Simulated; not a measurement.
**All-electron DFT: YSi2Ir2**

System: YSi2Ir2 from a database crystal structure, strained and with its atoms moved at random.

LAPW, all electrons; functional PBE; scalar relativity, no spin–orbit coupling, point nuclei. 2×2×3 (shift 0.5, 0.5, 0.0 mesh steps) k-points (coarse, not zone-converged), Fermi–Dirac occupations at kT = 0.15 eV. For a metal, stress, forces and moments on so few k-points can be far from the converged ones. No spin polarisation. The cell's electron count is odd, so a run with spin could end lower.

Lattice in Å, fractional positions:
```yaml
crystal:
  lattice:
    - [-2.15635, 1.85829, 5.06190]
    - [2.01134, -1.95153, 5.04074]
    - [2.17719, 1.97237, -5.10003]
  atoms:
    - { symbol: Y, position: [0.70615, 0.08779, 0.63102] }
    - { symbol: Ir, position: [0.43675, 0.33131, 0.11431] }
    - { symbol: Ir, position: [0.95337, 0.84515, 0.13385] }
    - { symbol: Si, position: [0.08589, 0.47150, 0.64048] }
    - { symbol: Si, position: [0.39154, 0.71724, 0.67345] }
```

Q: Predict the output of the run.

A: 
| atom | Fx (eV/Å) | Fy (eV/Å) | Fz (eV/Å) |
| --- | --- | --- | --- |
| Y1 | -0.035 | 0.366 | 0.074 |
| Ir2 | 0.297 | 1.134 | 0.120 |
| Ir3 | -0.179 | 4.278 | 2.903 |
| Si4 | 0.146 | -0.501 | 1.632 |
| Si5 | -0.229 | -5.276 | -4.730 |

Stress tensor (GPa, compression positive):
```
 3.20  2.06  2.31
 2.06 29.57  9.38
 2.31  9.38  9.75
```

* All-electron E − TS, for this scheme: -1078146.995 eV
* Pressure: 14.17 GPa
* Largest force: 7.090 eV/Å
